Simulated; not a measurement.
A first try at a check of PAW against all-electron LAPW of O, space group Fd-3m, using the program's Python interface.

Interactive session:
```pycon
>>> import dft as az
>>> import numpy as np
>>> import pandas as pd
>>> def count_gap(report):
...     # lowest empty less highest filled band, counting bands; zero where they overlap
...     return max(report.get("gap_by_band_count_ev") or 0.0, 0.0)
...
>>> crystal = (
...     az.Lattice.fcc(4.341713)
...     .space_group(227, origin_choice=1)
...     .atom("O", (0.25, 0.75, 0.25))
...     .primitive()
... )
>>> crystal.resolved().sites[-1]
Site(symbol='O', position=(0.5, 0.5, 0.5), moment=None, axis=None, held=None, saved=None)
>>> base = (
...     crystal.calculation()
...     .functional("pbesol")
...     .kpoints(8)  # sampling of the Brillouin zone
...     .occupations("Fixed")
...     .stress()  # GPa
...     .forces()
...     .band_table()  # levels at the mesh points
... )
>>> variants = {
...     "PAW": base.pseudopotentials("paw"),
...     "LAPW": base.pseudopotentials("all_electron", lapw=True),
... }
>>> # totals differ by the cores that each treatment holds, so compare what does not depend on them
>>> rows = []
>>> for label, variant in variants.items():
...     data = variant.run(threads=1).report
...     levels = np.array(data["eigenvalues_ev"][0]) - data["fermi_energy_ev"]
...     print(label, "levels at the first k-point near E_F:", np.round(levels[np.abs(levels) < 5], 3))
...     rows.append((label, data["n_electrons"], np.trace(data["stress_gpa"]) / 3, count_gap(data)))
...
DeckWarning: basis.ecutwfc = 420 eV, auto-derived from the records' recommended cutoffs: set by O (normal level)
RunWarning: iter 1: σ=0 fill of 6 bands saw a band overlap (occupied 3.6392 eV > unoccupied 2.4922 eV) — on an unconverged iterate often a transient of an unconverged empty band; one that stands at the close is told there (band_overlap_at_count); if the run fails to converge, the spectrum is likely genuinely metallic at σ=0 — use a smearing of finite width or the tetrahedron method (which not [...]
RunWarning: a fill by count may have filled part of one level: at k-index 4 the highest filled band, 3.557012 eV, and the lowest empty band, 3.557012 eV, stand 3.997e-15 eV apart, within the solve's uncertainty, 3.162e-4 eV. If they are one level, whatever splits it, however little, can move the result. A smearing (`scf.occupations.method` with a `width`) well over the split that the run's [...]
RunWarning: the bands overlap at the fill by count (6 filled at each k-point of a channel): the highest filled level, 3.557012 eV at k-index 4, stands 1.1423 eV over the lowest empty one, 2.414678 eV at k-index 0, so that a fill of the lowest levels lies lower and no gap is reported. A metal, or a carrier in a host's bands, wants a smearing of finite width or the tetrahedron method [...]
PAW levels at the first k-point near E_F: [-4.417 -4.417 -4.417 -1.142 -1.142 -1.142]
LAPW levels at the first k-point near E_F: [-4.415 -4.415 -4.415 -1.141 -1.141 -1.141]
>>> print(pd.DataFrame(rows, columns=["treatment", "electrons in bands", "P GPa", "gap by band count eV"]).round(4).to_string(index=False))
treatment  electrons in bands  P GPa  gap by band count eV
      PAW                12.0 1.6719                   0.0
     LAPW                16.0 1.6692                   0.0
```

The session ran to its end, but the result can't be trusted. Why?

The fault: fixed occupations, though the bands overlap at this level of theory. The change:

```diff
--- before
+++ after
@@
     .kpoints(8)  # sampling of the Brillouin zone
-    .occupations("Fixed")
+    .occupations("fermi_dirac", width=0.05)
     .stress()  # GPa
```

Typed at the interpreter:
```pycon
[earlier lines as before]
>>> base = (
...     crystal.calculation()
...     .functional("pbesol")
...     .kpoints(8)  # sampling of the Brillouin zone
...     .occupations("fermi_dirac", width=0.05)
...     .stress()  # GPa
...     .forces()
...     .band_table()  # levels at the mesh points
... )
>>> variants = {
...     "PAW": base.pseudopotentials("paw"),
...     "LAPW": base.pseudopotentials("all_electron", lapw=True),
... }
>>> # totals differ by the cores that each treatment holds, so compare what does not depend on them
>>> rows = []
>>> for label, variant in variants.items():
...     data = variant.run(threads=1).report
...     levels = np.array(data["eigenvalues_ev"][0]) - data["fermi_energy_ev"]
...     print(label, "levels at the first k-point near E_F:", np.round(levels[np.abs(levels) < 5], 3))
...     rows.append((label, data["n_electrons"], np.trace(data["stress_gpa"]) / 3, count_gap(data)))
...
DeckWarning: basis.ecutwfc = 420 eV, auto-derived from the records' recommended cutoffs: set by O (normal level)
PAW levels at the first k-point near E_F: [-3.999 -3.999 -3.999 -0.725 -0.725 -0.725]
LAPW levels at the first k-point near E_F: [-3.999 -3.999 -3.999 -0.726 -0.726 -0.726]
>>> print(pd.DataFrame(rows, columns=["treatment", "electrons in bands", "P GPa", "gap by band count eV"]).round(4).to_string(index=False))
treatment  electrons in bands   P GPa  gap by band count eV
      PAW                12.0 -0.2688                   0.0
     LAPW                16.0 -0.2528                   0.0
```

The mesh is modest for a metal, so energies can be off by several to tens of meV an atom and pressures by half a GPa or more; differences at equal mesh fare better. A gap by band count of zero or less means overlapping bands, a metal. No spin polarisation was allowed. This isn't the structure that O takes at ambient conditions. Levels are Kohn-Sham eigenvalues on this mesh. Warnings are shown shortened and without file and line. Pressure is positive in compression; the treatments may keep other shells as core, so totals and counts of electrons can differ. It ran for 5.3 s on 1 thread of Arm Neoverse V1, with other jobs on the host, peak memory 0.43 GiB.
